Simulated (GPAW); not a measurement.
Crystal: BiTeBr.

```
CELL_PARAMETERS angstrom
4.30963 0.00000 0.00000
-2.15481 3.73224 0.00000
0.00000 0.00000 6.80777
ATOMIC_POSITIONS crystal
Bi 0.00000 0.00000 0.00615
Te 0.33333 0.66667 0.26093
Br 0.66667 0.33333 0.73292
```

The cell is a database's computed one.

Base run:

- Program: GPAW 26.7.0
- Functional: PBEsol
- Potentials or basis: PAW data sets generated in the run's folder for this functional
- Cutoff: 600 eV
- Basis: pw
- k mesh: 7 × 7 × 4
- Occupations: fermi-dirac, width 0.05 eV
- Spin: no spin polarisation

Its results: band gap on the k mesh 1.19 eV, direct; pressure -1.2 GPa; largest force 0.113 eV/Å.

**Question.** The run is repeated on the same cell with these changes: spin from no spin polarisation to spin-orbit coupling, no magnetisation. What comes out?

**Answer.** Band gap on the k mesh 0.45 eV, indirect (least direct gap 0.46 eV); pressure -1.2 GPa; largest force 0.113 eV/Å.

Spin-orbit coupling splits the band edges, which narrows the gap.

Caveats: this functional lacks dispersion, which binds the layers, so the pressure and a relaxed spacing across them are unreliable; spin-orbit coupling is left out, which as a rule narrows the gap of such compounds by several tenths of an eV (some runs); spin-orbit coupling was added after a scalar SCF, so levels and gaps hold it while energy, forces, pressure and moments don't (some runs); this program's spin-orbit splittings come out too wide for heavy elements (some runs); the mesh misses the band edges, which the band path finds closer together (some runs).

Of two timed runs behind this (PBEsol band structure; inputs of 3 atoms), the shorter took 3.7 min of wall time and the longer 4.1 min, on one thread of Intel Xeon at 2.5 GHz (Skylake/Cascade Lake). The hosts were shared, so the times are rough.
